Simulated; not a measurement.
YbMn2Sb2:

```xyz
5
Lattice="4.5220 0.0000 0.0000 -2.2610 3.9162 0.0000 0.0000 0.0000 7.4390" Properties=species:S:1:pos:R:3 pbc="T T T"
Yb    0.0000    0.0000    0.0000
Sb    2.2610    1.3054    5.5049
Sb    0.0000    2.6108    1.9341
Mn    2.2610    1.3054    2.8268
Mn    0.0000    2.6108    4.6122
```

Base run:

| Item | Value |
| --- | --- |
| Program | unnamed code |
| Functional | PBEsol |
| Potentials or basis | built-in PAW |
| Cutoff | 420 eV |
| Density cutoff | 1680 eV |
| k mesh | 7 × 7 × 4 |
| Occupations | fermi-dirac, width 0.05 eV |
| Spin | non-collinear spin, ferromagnetic start, spin-orbit coupling |
| Starting moments | [[0.707, 0.707, 0.0], [0.0, 0.0, 0.0], [0.0, 0.0, 0.0], [2.828, 2.828, 0.0], [2.828, 2.828, 0.0]] μB |

Its results: band gap on the k mesh none (metal or under the smearing width); pressure -4.3 GPa; net moment 8.50 μB per cell; largest force 0.448 eV/Å.

Question: The run is repeated on the same cell with these changes: functional from PBEsol to r2SCAN; cutoff from 420 eV to 500 eV; density cutoff from 1680 eV to 2000 eV; k mesh from 7 × 7 × 4 to 5 × 5 × 3. What comes out?

Answer: Band gap on the k mesh none (metal or under the smearing width); pressure 0.3 GPa; net moment 9.38 μB per cell; largest force 1.054 eV/Å.

Several settings changed at once, so the effect can't be laid on one alone.

Caveats: without U or exact exchange the f levels are misplaced, which can close gaps and shift moments and volumes; only a ferromagnetic start was run, and an antiferromagnetic order may lie lower in energy; the PAW data sets come from PBE, with cores solved anew for the run's functional, which leaves a small shift of forces and pressure; the magnetic or orbital state may not be the lowest (some runs); forces of over 1 eV/Å show positions far from the minimum, so gaps and moduli don't describe the material at rest (some runs).

Not every run made on this cell is shown here.

One of the runs behind this, the r2SCAN band structure with spin-orbit coupling (5 atoms in its input), took 4.6 min of wall time on 2 threads of AMD EPYC 9R45 (Zen 5), with a peak memory of 2.5 GiB. The command was `dft run input.yaml --threads 2 --pin off --max-ram 5632MiB --backend cpu --events-out ev --progress --plain --runs-dir out`. The host was shared, so the time is rough. The program was a development build.
